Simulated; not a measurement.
# Two states of KEuS2

```
Eu K S
1.0
     4.06954    2.34955   14.44606
    -2.03477    1.17477    7.22303
     0.00000   -2.34955    7.22303
Eu K S
2 2 4
Direct
  0.25000 0.50000 0.50000
  0.75000 0.50000 0.50000
  0.00000 0.00000 0.00000
  0.50000 0.00000 0.00000
  0.11768 0.23536 0.23536
  0.61768 0.23536 0.23536
  0.38232 0.76464 0.76464
  0.88232 0.76464 0.76464
```

Method: PBE, with U_eff = 6.45 eV on Eu f (all-electron-ortho-atomic projectors); PAW, plane waves to 420 eV, 3×5×5 Γ-centred mesh, fermi-dirac occupations (width 0.1 eV), atoms fixed.

State A: Eu1 up, Eu2 down (collinear spin). State B: Eu1 up, Eu2 up (collinear spin).

Problem. Which state is lower, and how do they differ?

Solution. They are level within 1 meV an atom.

```
state  free energy (meV/atom)  largest moment in a small sphere (μB)  net moment (μB/cell)  gap on mesh (eV)  pressure (GPa)  largest force (eV/Å)
    A                     0.5                                   6.14                  0.00              0.32             3.0                  0.12
    B                     0.0                                   6.14                 12.03              0.15             3.0                  0.12
```

Origin: a database entry at a rescaled volume. Caveats: another magnetic order, which this cell may not hold, can open a gap; the k mesh is coarse if the cell is a metal; the gap is not wide against the smearing; an odd or shifted mesh can miss the band edges, so this level's true gap may be smaller.

Timing: of two timed runs behind this (inputs of 8 atoms), the shorter took 3.8 min of wall time and the longer 13 min, on one thread (processor not recorded). The program was a development build.
